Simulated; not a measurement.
**YSn3: the effect of target pressure**

The system is YSn3.

```xyz
4
Lattice="4.7003 0.0000 0.0000 0.0000 4.7003 0.0000 0.0000 0.0000 4.7003" Properties=species:S:1:pos:R:3 pbc="T T T"
Sn    0.0000    2.3502    2.3502
Sn    2.3502    0.0000    2.3502
Sn    2.3502    2.3502    0.0000
Y     0.0000    0.0000    0.0000
```

The cell is a database's computed one.

Alike in all runs:

- Program: an electronic-structure code
- Task: relaxation of cell and atoms
- Functional: r2SCAN
- Potentials or basis: built-in PAW
- Cutoff: 500 eV (not typed: the program's choice for these potentials)
- k mesh: 6 × 6 × 6
- Occupations: fermi-dirac, width 0.05 eV
- Spin: no spin polarisation

Each run relaxes the cell or the atoms first.

Problem. One run gave: relaxed volume 25.20 Å³/atom. Which target pressure did it use?
A. 0 GPa
B. 5 GPa
C. 20 GPa
D. 2 GPa
E. 10 GPa

Solution. D.

```csv
target pressure,relaxed volume (Å³/atom)
0 GPa,25.96
2 GPa,25.20
5 GPa,24.25
10 GPa,23.00
20 GPa,21.18
30 GPa,19.88
```

Caveats: the plane-wave basis is chosen anew once the cell has moved, so the energies of steps on either side of that aren't comparable; the PAW data sets come from PBE, with cores solved anew for the run's functional, which leaves a small shift of forces and pressure; the volume moved by over 15 % (some runs).

Timing: 6 timed runs behind this (r2SCAN cell relaxation; inputs of 4 atoms) took 13 to 39 s of wall time each (median 30 s), on 2 threads of Arm Neoverse V1. Launch command: `dft run input.yaml --threads 2 --pin off --max-ram 5632MiB --backend cpu --events-out ev --progress --plain --runs-dir out`. The hosts were shared, so the times are rough. The program was a development build.
